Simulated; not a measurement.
NiO2:

```xyz
3
Lattice="2.7988 0.0000 0.0000 -1.3994 2.4238 0.0000 0.0000 0.0000 4.6183" Properties=species:S:1:pos:R:3 pbc="T T T"
Ni    0.0000    0.0000    2.3091
O     0.0000    1.6159    1.3576
O     1.3994    0.8079    3.2607
```

The cell comes from a database or a generator and needn't be the stable form of this composition.

| Item | Value |
| --- | --- |
| Program | unnamed code |
| Task | relaxation of cell and atoms |
| Functional | revPBE |
| Dispersion | D3(BJ) |
| Potentials or basis | built-in PAW |
| Cutoff | 420 eV (not typed: the program's choice for these potentials) |
| k mesh | 11 × 11 × 6 |
| Occupations | fermi-dirac, width 0.05 eV |
| Spin | collinear spin, ferromagnetic start |
| Starting moments | [1.0, 0.0, 0.0] μB |

At the start: volume 10.44 Å³/atom.

Q: Where does the relaxation end?

A: It ends after 11 steps and the volume is 9.99 Å³/atom (-4.4 %); space group P-3m1 (No. 164, to 0.05 Å); moment 0.00 μB per cell.

The path:
```csv
step,energy change (eV),largest force (eV/Å),volume (Å³)
1,0.0000,0.1645,31.33
2,-0.0151,0.0907,30.46
3,-0.0193,0.0395,30.14
4,-0.0189,0.0081,30.27
5,-0.0189,0.0001,30.27
6,-0.0158,0.0004,30.27
7,-0.0176,0.0003,29.97
8,-0.0175,0.0001,30.01
9,-0.0164,0.0000,30.01
10,-0.0167,0.0001,29.96
11,-0.0164,0.0001,29.96
```

Final structure:
```
Ni O
1.0
     2.82147    0.00000    0.00000
    -1.41073    2.44346    0.00000
     0.00000    0.00000    4.34578
Ni O
1 2
Direct
  0.00000 0.00000 0.50000
  0.33333 0.66667 0.28220
  0.66667 0.33333 0.71780
```

Caveat: the plane-wave basis is chosen anew once the cell has moved, so the energies of steps on either side of that aren't comparable; the pressure holds a Pulay correction of +0.8 GPa for the finite cutoff; the PAW data sets come from PBE, with cores solved anew for the run's functional, which leaves a small shift of forces and pressure; the starting moments weren't kept.

The revPBE+D3(BJ) cell relaxation behind this (3 atoms in its input) took 91 s on 2 threads of Intel Xeon at 2.5 GHz (Skylake/Cascade Lake), with a peak memory of 0.42 GiB. Command: `dft run input.yaml --threads 2 --pin off --max-ram 5632MiB --backend cpu --events-out ev --progress --plain --runs-dir out`. The host was shared, so the time is rough. The program was a development build.
